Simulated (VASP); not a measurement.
**FeBiO3: single point with PBEsol+U**

The system is FeBiO3.

```
Fe Bi O
1.0
     2.78471    1.60775    2.29756
    -2.78471    1.60775    2.29756
     0.00000   -3.21551    2.29756
Fe Bi O
1 1 3
Direct
  0.50000 0.50000 0.50000
  0.00000 0.00000 0.00000
  0.00000 0.50000 0.50000
  0.50000 0.00000 0.50000
  0.50000 0.50000 0.00000
```

Measurements of this composition are mostly on another form, of space group No. 161.

```json
{
  "Program": "VASP 6.6.1",
  "Task": "single point",
  "Functional": "PBEsol",
  "Potentials or basis": "VASP PAW PBE potentials, release 64 (Fe, Bi_d, O)",
  "Cutoff": "520 eV",
  "k mesh": "5 × 5 × 5",
  "Occupations": "gaussian, width 0.05 eV",
  "Spin": "collinear spin, twin_end start",
  "Starting moments": "[3.93, -0.02, 0.14, 0.14, 0.14] μB",
  "Hubbard terms": "Fe d U = 3.0 eV",
  "Dipole correction": "no",
  "Further INCAR settings": "ALGO = Fast; EDIFF = 1e-06; NBANDS = 32"
}
```

```
Pressure                                              : -7.8 GPa
Band gap on the k mesh                                : 0.05 eV, indirect (least direct gap 0.87 eV)
Net moment                                            : 5.00 μB per cell
Site moments                                          : Fe +4.28; Bi +0.02; O +0.19 μB
Valence electrons inside the program's atomic spheres : Fe 6.91; Bi 12.30; O 4.95
```

Stress tensor (GPa, compression positive):
```
-7.34  0.00  0.00
 0.00 -7.34  0.00
 0.00  0.00 -8.74
```

Levels at points of the mesh, in eV from the valence-band top:
Spin up:
```csv
k point,band 21,band 22,band 23,band 24,band 25,band 26
"(0.00, 0.00, 0.00)",-2.66,-2.60,-2.60,3.76,3.87,3.87
```
Spin down:
```tsv
k point	band 16	band 17	band 18	band 19	band 20	band 21
(0.00, 0.00, 0.00)	-2.23	-2.17	-2.17	0.30	0.30	0.31
```

Eigenvalues of the final occupation matrices:
```tsv
site	spin	trace	eigenvalues
site 1 d	1	5.06	0.98 0.98 0.98 1.06 1.06
site 1 d	2	0.85	0.10 0.10 0.10 0.28 0.28
```

Run time: 2.3 min on 1 thread of Intel(R) Xeon(R) Platinum 8488C (Sapphire Rapids) (shared host), peak memory 0.21 GiB.

Caveat: the PAW data sets were made with another functional, which shifts forces and pressure a little; spin-orbit coupling is left out, which as a rule narrows the gap of such compounds by several tenths of an eV; an odd mesh through Γ misses points on the zone boundary, where band edges often lie; a cell with one magnetic atom can't hold antiferromagnetic order, which such compounds often take. The state reached can hang on the start; a lower one may exist.
